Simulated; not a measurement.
**CrBr2: the effect of functional**

CrBr2:

```
Br Cr
1.0
     3.81811   -1.86697    0.00000
     3.81811    1.86697    0.00000
    -0.74110    0.00000    6.59276
Br Cr
2 1
Direct
  0.35423 0.35423 0.76677
  0.64577 0.64577 0.23323
  0.00000 0.00000 0.00000
```

The cell is a database's computed one.

The cell isn't the ideal one: volume scaled by 1.06.

Alike in all runs:

| Quantity | Value |
| --- | --- |
| Program | unnamed code |
| Task | single point |
| Potentials or basis | built-in PAW |
| k mesh | 8 × 8 × 4 |
| Occupations | fermi-dirac, width 0.05 eV |
| Spin | collinear spin, ferromagnetic start |
| Starting moments | [0.0, 0.0, 3.0] μB |

```csv
functional,cutoff,gap on the mesh (eV),pressure (GPa),largest force (eV/Å)
LDA,420 eV (not typed: the program's choice for these potentials),0.26,-5.6,0.90
PBEsol,420 eV (not typed: the program's choice for these potentials),?,?,?
r2SCAN,500 eV (not typed: the program's choice for these potentials),1.07,-2.6,0.47
```

What does the run with functional PBEsol give?

gap on the mesh 0.40 eV; pressure -4.0 GPa; largest force 0.73 eV/Å.

Caveats: the PAW data sets come from PBE, with cores solved anew for the run's functional, which leaves a small shift of forces and pressure; this functional lacks dispersion, which binds the layers, so the pressure and a relaxed spacing across them are unreliable (some runs); the magnetic or orbital state may not be the lowest (some runs).

A k mesh can miss the band edges.

Runs at the PBE level aren't shown here.

Wall time of the runs with 3 atoms in the input: PBEsol single point, 14 s; LDA single point, 14 s; r2SCAN single point, 43 s. They ran on 2 threads of AMD EPYC 7R43 (Zen 3). Launch command: `dft run input.yaml --threads 2 --pin off --max-ram 5632MiB --backend cpu --events-out ev --progress --plain --runs-dir out`. This isn't a like-for-like benchmark. The hosts were shared, so the times are rough. The program was a development build.
